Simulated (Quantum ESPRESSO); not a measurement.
Here is a Quantum ESPRESSO 7.5 calculation.

The input pw.in:

```
&CONTROL
  calculation = 'scf'
  prefix = 'pwscf'
  outdir = './tmp'
  pseudo_dir = './pseudo'
  tprnfor = .true.
  tstress = .true.
  disk_io = 'nowf'
/
&SYSTEM
  ibrav = 0
  nat = 4
  ntyp = 2
  ecutwfc = 70
  ecutrho = 560
  nbnd = 26
  occupations = 'smearing'
  smearing = 'fd'
  degauss = 0.00367493
/
&ELECTRONS
  conv_thr = 8d-10
  electron_maxstep = 120
  mixing_beta = 0.5
/
ATOMIC_SPECIES
Ga    69.7230 Ga.pbe-dn-kjpaw_psl.1.0.0.UPF
P     30.9738 P.pbe-n-rrkjus_psl.1.0.0.UPF
CELL_PARAMETERS angstrom
   3.8417188846    0.0000000000    0.0000000000
  -1.9208594423    3.3270261483    0.0000000000
   0.0000000000    0.0000000000    6.3329327300
ATOMIC_POSITIONS crystal
Ga     0.3456810000    0.6847050000    0.0072180000
Ga     0.6765810000    0.3358070000    0.4955080000
P      0.3396890000    0.6664860000    0.3719340000
P      0.6711930000    0.3312410000    0.8740070000
K_POINTS automatic
8 8 4 0 0 0
```

Potentials or basis: SSSP 1.3 efficiency PBE.

Launch:

```sh
$ OMP_NUM_THREADS=1 pw.x -in pw.in > pw.out
```

**Question.** Estimate the pressure.

**Answer.** 2.5 GPa.

**Question.** What does it give for the largest force?

**Answer.** 0.953 eV/Å.

**Question.** Estimate the band gap on the k mesh.

**Answer.** 1.24 eV, direct.

Forces in eV/Å, atoms in the order of the input:
```
Ga   0.063 -0.654 -0.691
Ga  -0.086 -0.115  0.382
P    0.079  0.114  0.362
P   -0.055  0.654 -0.053
```

A k mesh can miss the band edges.

Timing: the PBE single point behind this (4 atoms in its input) needed 9.6 min of wall time on one thread of Arm Neoverse V1. The host was shared with other jobs.
